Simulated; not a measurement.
# PtS (P4_2/mmc): a series of runs

Runs on PtS. Level: PBEsol. Tasks: relaxation of cell and atoms.

Everything below comes from runs of the program. Logs are shortened: lines on timing, memory, paths and dates and some standing lists are left out, and cuts for length are marked.

## Step 1: The structure

The structure is tetragonal, space group P4_2/mmc (No. 131). The conventional cell has a = 3.494 Å, b = 3.494 Å, c = 6.116 Å, α = 90.00°, β = 90.00°, γ = 90.00°. Pt (site symmetry mmm) is surrounded by 4 S at 2.32 Å. S (site symmetry -4m2) is surrounded by 4 Pt at 2.32 Å.

The cell comes from a database or a generator and needn't be the stable form of this composition.

## Step 2: Relaxation of cell and atoms, PBEsol, target pressure 10 GPa, at which the enthalpy is minimised

input.yaml reads:

```yaml
crystal:
  lattice:
    - [3.49446173, 0.0, 0.0]
    - [0.0, 3.49446173, 0.0]
    - [0.0, 0.0, 6.11629389]
  atoms:
    - { symbol: Pt, position: [0.0, 0.5, 0.0] }
    - { symbol: Pt, position: [0.5, 0.0, 0.5] }
    - { symbol: S, position: [0.0, 0.0, 0.25] }
    - { symbol: S, position: [0.0, 0.0, 0.75] }
kpoints:
  mp_grid: { grid: [8, 8, 5] }
scf:
  occupations: { method: fermi_dirac, width: 0.05 }
hamiltonian:
  xc: pbesol
  pseudopotentials: { kind: all_electron, lapw: { basis_error: 0.002 } }
output:
  forces: true
  stress: true
relax:
  f_tol: 0.01
  max_steps: 60
  cell: { p_target: 10 }
```

Potentials or basis: all-electron LAPW, scalar-relativistic.

The run is started by

```bash
> dft run input.yaml --threads 2 --pin off --max-ram 8192MiB --backend cpu --events-out ev --progress --plain --runs-dir out
```

The program printed:

```text
Warning: RAYON_NUM_THREADS=2 ignored (pool sized by the plan → 2); use --threads N
The last accepted step is kept in <dir> (removed where the run ends without a failure and the disk answers)
LAPW: plane waves up to 8.930 Å⁻¹, error target 2.0e-3 eV per atom; small_component_spin mean_spin; S in spheres of 0.973 Å, 14 of its electrons in bands, Dirac shells []; Pt in spheres of 1.279 Å, 42 of its electrons in bands, Dirac shells [] (how accurate: hamiltonian.pseudopotentials.lapw.basis_error, Limitations)
Engine: dft, x86_64-unknown-linux-gnu
Pseudopotentials: kind: all_electron
Pseudopotential: Pt, LAPW, valence charge 42, lapw/all_electron/scalar/gaussian/Pt, Koelling and Harmon's equation, gaussian nucleus
Pseudopotential: S, LAPW, valence charge 14, lapw/all_electron/scalar/gaussian/S, Koelling and Harmon's equation, gaussian nucleus
Functional definition: PBEsol
  exchange = pbesol_x
  correlation = pbesol_c
Crystal: 4 atoms, lattice volume = 74.688 Å³
Basis set: ecut = 303.8497277250226 eV, 845 PW (Γ), exchange–correlation at level 2
Bands: 68, of which v1, the nominal top of the filled ones, is band 56 counted from 1 (55 counted from 0)
Symmetry: 16 space group operations
Space group: P42/mmc (ITA 131), of the structure as read, at distance tolerance 4.2e-5 Å
k-points: 45 of 320
Non-local potential: Pt, projectors of the file, none
Non-local potential: S, projectors of the file, none
Initial density: superposition of atomic densities (chi_scale 0.1, normalization cell, long waves kept (reshape's long-wave potential 0.00 eV rms))
Initial wavefunctions: plane waves of lowest kinetic energy (no species holds an atomic orbital)
Functional: x = pbesol(κ = 0.804, μ = 0.12345679012345678), c = pbesol(β = 0.046)
iter 1 solved again at ethr=1.12e-3 eV; its pass at ethr=1.00e-1 eV (dr2=1.26e0 eV) is discarded
SCF iter   1: F=—  HF=-1023330.208066 eV  |F-HF|=—  |Δ(HF+E_count)|=         —  Δρ=4.40e-2  dr2=1.26e0  ethr=1.12e-3  ⟨swp⟩=2.0  Hψ=19405  notcnv=0
preconditioner: auto → Resta (q_TF=auto, 2.919 Å⁻¹)  ε∞=5.1  [insulator: Δε(μ)=0.523 eV  Ē_g=12.004 eV  σ=0.050 eV  W_gap=0.98  n_scr=36 (ndim 8)  ℏωp=24.3 eV  f_vac=0.181  D(μ)=0.00/eV (n_scr^D=0)  ε∞_Penn≈5.1]
SCF iter   2: F=—  HF=-1023329.418064 eV  |F-HF|=—  |Δ(HF+E_count)|=   7.90e-1  Δρ=2.01e-2  dr2=3.19e-1  ethr=1.12e-3  ⟨swp⟩=3.0  Hψ=9275  notcnv=0
SCF iter   3: F=—  HF=-1023329.178660 eV  |F-HF|=—  |Δ(HF+E_count)|=   2.39e-1  Δρ=1.29e-2  dr2=6.37e-2  ethr=2.84e-4  ⟨swp⟩=2.0  Hψ=9090  notcnv=0
SCF iter   4: F=—  HF=-1023329.163453 eV  |F-HF|=—  |Δ(HF+E_count)|=         —  Δρ=3.74e-3  dr2=8.87e-3  ethr=5.69e-5  ⟨swp⟩=2.0  Hψ=8553  notcnv=0
the basis was enlarged: its passes take 1.1 MiB over the memory plan, 2 of 2 planned eigensolver slots
SCF iter   5: F=—  HF=-1023329.160956 eV  |F-HF|=—  |Δ(HF+E_count)|=   2.50e-3  Δρ=1.44e-3  dr2=1.74e-3  ethr=7.92e-6  ⟨swp⟩=2.0  Hψ=8560  notcnv=0
SCF iter   6: F=—  HF=-1023329.161099 eV  |F-HF|=—  |Δ(HF+E_count)|=   1.43e-4  Δρ=4.22e-4  dr2=1.77e-4  ethr=1.56e-6  ⟨swp⟩=2.0  Hψ=8560  notcnv=0
iter 7 solved again at ethr=9.58e-9 eV; its pass at ethr=1.58e-7 eV (dr2=1.07e-5 eV) is discarded
SCF iter   7: F=—  HF=-1023329.161179 eV  |F-HF|=—  |Δ(HF+E_count)|=   8.05e-5  Δρ=1.10e-4  dr2=1.07e-5  ethr=9.58e-9  ⟨swp⟩=2.0  Hψ=14937  notcnv=0
SCF iter   8: F=—  HF=-1023329.161186 eV  |F-HF|=—  |Δ(HF+E_count)|=   7.08e-6  Δρ=3.43e-5  dr2=1.08e-6  ethr=9.57e-9  ⟨swp⟩=3.0  Hψ=8854  notcnv=0
SCF iter   9: F=-1023329.161187 eV  HF=-1023329.161187 eV  |F-HF|=5.49e-8  |Δ(HF+E_count)|=   6.76e-7  Δρ=1.00e-5  dr2=8.77e-8  ethr=9.61e-10  ⟨swp⟩=3.0  Hψ=8964  notcnv=0
SCF 1 converged in 9 iterations: F = -1023329.161187 eV  dr2 = 8.77e-8
relax step   1: F+E_penalty+E_count = -1023329.16118708 eV  Δ(F+E_penalty+E_count) = +0.000e0 eV  max|allowed force component| = 7.806e-18 eV/Å  Δτ_max = 0.0000 Å  P = -2.963 GPa  Ω = 74.688 Å³  (9 SCF iters, accepted)
Crystal: 4 atoms, lattice volume = 67.222 Å³
Basis set: ecut = 325.94873796216706 eV, 845 PW (Γ), exchange–correlation at level 2
Initial density: handed on by an earlier stage of this run
Initial wavefunctions: those handed on with the density
iter 1 solved again at ethr=2.20e-5 eV; its pass at ethr=1.00e-1 eV (dr2=2.47e-2 eV) is discarded
SCF iter   1: F=—  HF=-1023328.937135 eV  |F-HF|=—  |Δ(HF+E_count)|=         —  Δρ=5.08e-3  dr2=2.48e-2  ethr=2.20e-5  ⟨swp⟩=4.0  Hψ=17037  notcnv=0
preconditioner: auto → Resta (q_TF=auto, 2.971 Å⁻¹)  ε∞=4.9  [insulator: Δε(μ)=0.546 eV  Ē_g=12.988 eV  σ=0.050 eV  W_gap=0.99  n_scr=36 (ndim 8)  ℏωp=25.6 eV  f_vac=0.137  D(μ)=0.01/eV (n_scr^D=0)  ε∞_Penn≈4.9]
SCF iter   2: F=—  HF=-1023328.926758 eV  |F-HF|=—  |Δ(HF+E_count)|=   1.04e-2  Δρ=2.09e-3  dr2=4.08e-3  ethr=2.20e-5  ⟨swp⟩=2.0  Hψ=8666  notcnv=0
SCF iter   3: F=—  HF=-1023328.925374 eV  |F-HF|=—  |Δ(HF+E_count)|=   1.38e-3  Δρ=1.05e-3  dr2=9.87e-4  ethr=3.64e-6  ⟨swp⟩=2.0  Hψ=8543  notcnv=0
iter 4 solved again at ethr=6.17e-8 eV; its pass at ethr=8.81e-7 eV (dr2=6.91e-5 eV) is discarded
SCF iter   4: F=—  HF=-1023328.925202 eV  |F-HF|=—  |Δ(HF+E_count)|=   1.72e-4  Δρ=3.30e-4  dr2=6.89e-5  ethr=6.17e-8  ⟨swp⟩=2.0  Hψ=14713  notcnv=0
SCF iter   5: F=—  HF=-1023328.925199 eV  |F-HF|=—  |Δ(HF+E_count)|=   3.46e-6  Δρ=1.36e-4  dr2=1.12e-5  ethr=6.15e-8  ⟨swp⟩=2.6  Hψ=8527  notcnv=0
SCF iter   6: F=—  HF=-1023328.925201 eV  |F-HF|=—  |Δ(HF+E_count)|=   1.83e-6  Δρ=5.05e-5  dr2=1.57e-6  ethr=1.00e-8  ⟨swp⟩=3.0  Hψ=8586  notcnv=0
SCF iter   7: F=—  HF=-1023328.925201 eV  |F-HF|=—  |Δ(HF+E_count)|=   9.22e-7  Δρ=1.46e-5  dr2=1.47e-7  ethr=1.40e-9  ⟨swp⟩=3.0  Hψ=8678  notcnv=0
SCF iter   8: F=-1023328.925202 eV  HF=-1023328.925202 eV  |F-HF|=6.98e-10  |Δ(HF+E_count)|=   5.46e-8  Δρ=2.23e-6  dr2=3.94e-9  ethr=1.32e-10  ⟨swp⟩=3.0  Hψ=8822  notcnv=0
SCF 2 converged in 8 iterations: F = -1023328.925202 eV  dr2 = 3.94e-9
relax step   2: F+E_penalty+E_count = -1023328.92520153 eV  Δ(F+E_penalty+E_count) = +2.360e-1 eV  max|allowed force component| = 5.204e-18 eV/Å  Δτ_max = 0.0000 Å  P = +14.326 GPa  Ω = 67.222 Å³  (8 SCF iters, accepted)
Crystal: 4 atoms, lattice volume = 68.964 Å³
Basis set: ecut = 320.4374281415783 eV, 845 PW (Γ), exchange–correlation at level 2
iter 1 solved again at ethr=1.45e-6 eV; its pass at ethr=1.00e-1 eV (dr2=1.62e-3 eV) is discarded
SCF iter   1: F=—  HF=-1023329.053656 eV  |F-HF|=—  |Δ(HF+E_count)|=         —  Δρ=1.25e-3  dr2=1.59e-3  ethr=1.45e-6  ⟨swp⟩=4.0  Hψ=17115  notcnv=0
[... 18 lines left out ...]
SCF iter   5: F=-1023329.040436 eV  HF=-1023329.040436 eV  |F-HF|=5.82e-9  |Δ(HF+E_count)|=   1.93e-8  Δρ=4.93e-6  dr2=2.53e-8  ethr=1.35e-10  ⟨swp⟩=2.0  Hψ=8553  notcnv=0
SCF 4 converged in 5 iterations: F = -1023329.040436 eV  dr2 = 2.53e-8
relax step   4: F+E_penalty+E_count = -1023329.04043620 eV  Δ(F+E_penalty+E_count) = +1.249e-2 eV  max|allowed force component| = 5.204e-18 eV/Å  Δτ_max = 0.0000 Å  P = +10.043 GPa  Ω = 68.758 Å³  (5 SCF iters, accepted)
Crystal: 4 atoms, lattice volume = 68.754 Å³
Basis set: ecut = 321.0894489431935 eV, 845 PW (Γ), exchange–correlation at level 2
iter 1 solved again at ethr=6.73e-9 eV; its pass at ethr=1.00e-1 eV (dr2=7.53e-6 eV) is discarded
SCF iter   1: F=—  HF=-1023329.040209 eV  |F-HF|=—  |Δ(HF+E_count)|=         —  Δρ=4.62e-5  dr2=1.41e-6  ethr=6.73e-9  ⟨swp⟩=5.0  Hψ=17077  notcnv=0
preconditioner: auto → Resta (q_TF=auto, 2.959 Å⁻¹)  ε∞=4.9  [insulator: Δε(μ)=0.678 eV  Ē_g=12.840 eV  σ=0.050 eV  W_gap=1.00  n_scr=36 (ndim 8)  ℏωp=25.3 eV  f_vac=0.153  D(μ)=0.00/eV (n_scr^D=0)  ε∞_Penn≈4.9]
SCF iter   2: F=—  HF=-1023329.040208 eV  |F-HF|=—  |Δ(HF+E_count)|=   3.04e-7  Δρ=2.77e-5  dr2=5.48e-7  ethr=1.26e-9  ⟨swp⟩=2.0  Hψ=8551  notcnv=0
iter 3 solved again at ethr=4.75e-11 eV; its pass at ethr=4.89e-10 eV (dr2=5.32e-8 eV) is discarded
SCF iter   3: F=-1023329.040208 eV  HF=-1023329.040208 eV  |F-HF|=7.01e-8  |Δ(HF+E_count)|=   1.10e-7  Δρ=7.13e-6  dr2=5.31e-8  ethr=4.75e-11  ⟨swp⟩=2.0  Hψ=14824  notcnv=0
SCF 5 converged in 3 iterations: F = -1023329.040208 eV  dr2 = 5.31e-8
relax step   5: F+E_penalty+E_count = -1023329.04020818 eV  Δ(F+E_penalty+E_count) = +2.280e-4 eV  max|allowed force component| = 5.204e-18 eV/Å  Δτ_max = 0.0000 Å  P = +9.999 GPa  Ω = 68.754 Å³  (3 SCF iters, accepted)
Basis set: ecut = 321.0894489431935 eV, 877 PW (Γ), exchange–correlation at level 2
iter 1 solved again at ethr=6.52e-11 eV; its pass at ethr=1.00e-1 eV (dr2=7.30e-8 eV) is discarded
SCF iter   1: F=—  HF=-1023329.040241 eV  |F-HF|=—  |Δ(HF+E_count)|=         —  Δρ=1.88e-5  dr2=6.16e-8  ethr=6.52e-11  ⟨swp⟩=6.2  Hψ=24848  notcnv=0  reapply=40
preconditioner: auto → Resta (q_TF=auto, 2.959 Å⁻¹)  ε∞=4.9  [insulator: Δε(μ)=0.677 eV  Ē_g=12.840 eV  σ=0.050 eV  W_gap=1.00  n_scr=36 (ndim 8)  ℏωp=25.3 eV  f_vac=0.153  D(μ)=0.00/eV (n_scr^D=0)  ε∞_Penn≈4.9]
SCF iter   2: F=-1023329.040241 eV  HF=-1023329.040241 eV  |F-HF|=2.10e-7  |Δ(HF+E_count)|=   6.76e-7  Δρ=1.04e-5  dr2=2.96e-8  ethr=5.50e-11  ⟨swp⟩=2.1  Hψ=8556  notcnv=0
SCF 6 converged in 2 iterations: F = -1023329.040241 eV  dr2 = 2.96e-8
relax step   6: F+E_penalty+E_count = -1023329.04024148 eV  Δ(F+E_penalty+E_count) = -3.331e-5 eV  max|allowed force component| = 2.602e-18 eV/Å  Δτ_max = 0.0000 Å  P = +9.998 GPa  Ω = 68.754 Å³  stress off target by 2.00e-2 GPa  SCF on the basis re-selected at this cell (its energy is not comparable with the rows above)  (2 SCF iters)
basis re-selected at this cell: Δ(F+E_penalty+E_count) = -3.331e-5 eV, ΔP = -0.001 GPa vs the last step (what re-selecting the basis moved, after the strain that the cell walked since its last selection, with what the two solves' SCF thresholds leave and, on support functions, any second-order correction that the steps lacked; it is no measure of the basis error at this ecutwfc). This SCF's stress stands 2.00e-2 GPa from its target on what of the cell is left free (relax.cell.stress_tol is 5.00e-2 GPa) and its largest allowed force component is 2.60e-18 eV/Å (relax.f_tol is 1.00e-2 eV/Å): within both
SCF converged after 2 iterations
Free energy (F): -1023329.040241 eV
Harris-Foulkes:  -1023329.040241 eV  (|F-HF|=2.10e-7)
Internal energy: -1023329.040209 eV  (E = F + TS)
E sigma→0 (E₀):  -1023329.040225 eV
Entropy (-TS):   -0.000033 eV (-0.008 meV/atom)
Fermi energy:    17.094086 eV
--- Per-component energies (eV) ---
  E_band       = -9898.297818
  E_kinetic    = 1159153.207655
  E_xc         = -20471.351558
  E_electrostatic = -2162010.896306  (all electrons and nuclei)
  E_smearing   = -0.000033  (= −TS)
  E_closure    = 0.000000  (closes the sum)
  E_atoms      = -1023304.690450  (free atoms, spherical and without spin; not in F)
  Σ components = -1023329.040241   (vs F -1023329.040241, Δ=0.00e0)
  Basis errors (estimates in eV, not in F): energy 1.1e-3 per atom: plane waves 9.6e-4 (5.7e-4 summed), levels above the bands 6.7e-96, relativity 3.5e-8, radial functions 9.7e-5, core shells 2.8e-6; eigenvalues (radial functions only) 2.1e-6; not estimated: angular momenta, meshes, grids; target (lapw.basis_error) 2.0e-3; muffin-tin radii S 0.947 Å, Pt 1.244 Å
--- Forces (eV/Å), atoms counted from 1 ---
  atom   1  Pt     0.00000000     0.00000000     0.00000000
  atom   2  Pt     0.00000000     0.00000000     0.00000000
  atom   3  S      0.00000000     0.00000000     0.00000000
  atom   4  S      0.00000000     0.00000000    -0.00000000
  max |Σ_I F_I| component: 3.47e-18 eV/Å
--- Stress (GPa, compression-positive) ---
        9.987527       0.000000       0.000000
        0.000000       9.987527       0.000000
        0.000000       0.000000      10.020016
  P = ⅓ Tr σ = 9.9984 GPa (99.984 kbar)
--- Relaxed structure (5 steps of the walk, 5 accepted, 1 SCFs on fresh bases) ---
  F+E_penalty+E_count = -1023329.04024148 eV   max|allowed force component| = 2.602e-18 eV/Å   (the final SCF, on the basis selected at the relaxed cell)
  cell:  # Å, volume = 68.7540 Å³
    - [3.361426550031048, 1.2984577905080267e-33, 0.0]
    - [1.1386476009070387e-33, 3.361426550031048, 0.0]
    - [0.0, 0.0, 6.084864274232309]
  atoms:
    - { symbol: Pt, position: [-6.607194934457343e-34, 0.5, -5.510489625405596e-35] }
    - { symbol: Pt, position: [0.5, -6.45864607473837e-36, 0.5] }
    - { symbol: S, position: [1.0764410124563934e-36, 2.0613845388539933e-35, 0.25] }
    - { symbol: S, position: [1.0764410124563934e-36, -6.943044530343737e-36, 0.75] }
```

It took 3 min on 2 threads of Intel Xeon at 2.50GHz (Skylake/Cascade Lake), shared host; peak memory 0.67 GiB.

What came out:

```
Free energy                                            : -1023329.0402 eV
Relaxed volume                                         : 17.19 Å³/atom
Relaxed cell                                           : a = 3.361 Å, b = 3.361 Å, c = 6.085 Å, α = 90.00°, β = 90.00°, γ = 90.00°
Space group after relaxing (to 0.05 Å)                 : P4_2/mmc (No. 131)
Energy change on relaxing (the enthalpy is what falls) : +30.2 meV/atom
Ionic steps                                            : 6
Pressure after relaxing                                : 10.0 GPa
Band gap on the k mesh                                 : 0.68 eV
```

The path:
```csv
step,energy change (eV),largest force (eV/Å),volume (Å³)
1,0.0000,0.0000,74.69
2,0.2360,0.0000,67.22
3,0.1083,0.0000,68.96
4,0.1208,0.0000,68.76
5,0.1210,0.0000,68.75
6,0.1209,0.0000,68.75
```

Final structure:
```
CELL_PARAMETERS angstrom
3.36143 0.00000 0.00000
0.00000 3.36143 0.00000
0.00000 0.00000 6.08486
ATOMIC_POSITIONS crystal
Pt 0.00000 0.50000 0.00000
Pt 0.50000 0.00000 0.50000
S 0.00000 0.00000 0.25000
S 0.00000 0.00000 0.75000
```

Caveat: spin-orbit coupling is left out, which moves the levels of the heavy elements; an odd mesh through Γ misses points on the zone boundary, where band edges often lie.

(Continued in part 2 of 2.)
